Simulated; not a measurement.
**Mn3Si: the effect of functional**

The system is Mn3Si.

```
Mn Si
1.0
     0.00000    2.80260    2.80260
     2.80260    0.00000    2.80260
     2.80260    2.80260    0.00000
Mn Si
3 1
Direct
  0.75000 0.75000 0.75000
  0.25000 0.25000 0.25000
  0.50000 0.50000 0.50000
  0.00000 0.00000 0.00000
```

The cell isn't the ideal one: volume scaled by 0.94.

Alike in all runs:

```yaml
Program: an electronic-structure code
Task: single point
Potentials_or_basis: all-electron LAPW, scalar-relativistic
Cutoff: 296 eV (chosen from the basis error)
Basis_error_allowed: 0.002 eV/atom
k_mesh: 8 × 8 × 8
Occupations: fermi-dirac, width 0.05 eV
Spin: collinear spin, ferromagnetic start
Starting_moments: "[4.0, 4.0, 4.0, 0.0] μB"
```

| functional | pressure (GPa) | moment (μB) |
| --- | --- | --- |
| LDA | -13.6 | 1.19 |
| PBEsol | -4.6 | 1.04 |
| r2SCAN | ? | ? |

What does the run with functional r2SCAN give?

Pressure -3.7 GPa; moment 3.00 μB.

Caveats: the starting moments weren't kept (some runs).

Cost: 3 timed runs behind this (inputs of 4 atoms) took 7.2 s to 2.9 min of wall time each, on 4 threads of AMD EPYC 9R45 (Zen 5) or Intel Xeon Platinum 8488C (Sapphire Rapids). The hosts were shared, so the times are rough. The program was a development build.
